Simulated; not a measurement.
The system is YbS.

```
CELL_PARAMETERS angstrom
0.00000 2.83850 2.83850
2.83850 0.00000 2.83850
2.83850 2.83850 0.00000
ATOMIC_POSITIONS crystal
Yb 0.50000 0.50000 0.50000
S 0.00000 0.00000 0.00000
```

Base run:

| Item | Value |
| --- | --- |
| Program | unnamed code |
| Functional | PBEsol |
| Potentials or basis | all-electron LAPW, scalar-relativistic |
| Cutoff | 230 eV (chosen from the basis error) |
| Basis error allowed | 0.001 eV/atom |
| k mesh | 8 × 8 × 8 |
| Occupations | fermi-dirac, width 0.05 eV |
| Spin | collinear spin, ferromagnetic start |
| Starting moments | [1.0, 0.0] μB |

Its results: pressure -6.3 GPa; net moment 0.00 μB per cell.

The run is repeated on the same cell with these changes: functional from PBEsol to PBE. What comes out?

Pressure -2.7 GPa; net moment 0.00 μB per cell.

PBE binds less tightly than PBEsol, so the same cell stands under more pressure.

Caveats: an open f shell can end in a state above the lowest; the starting moments weren't kept.

Wall-clock times with 2 atoms in the input: PBEsol band structure, 18 s; PBE band structure, 19 s. They ran on 2 threads of Intel Xeon 6975P-C (Granite Rapids). Each time covers all that its run computed. The hosts were shared, so the times are rough. The program was a development build.
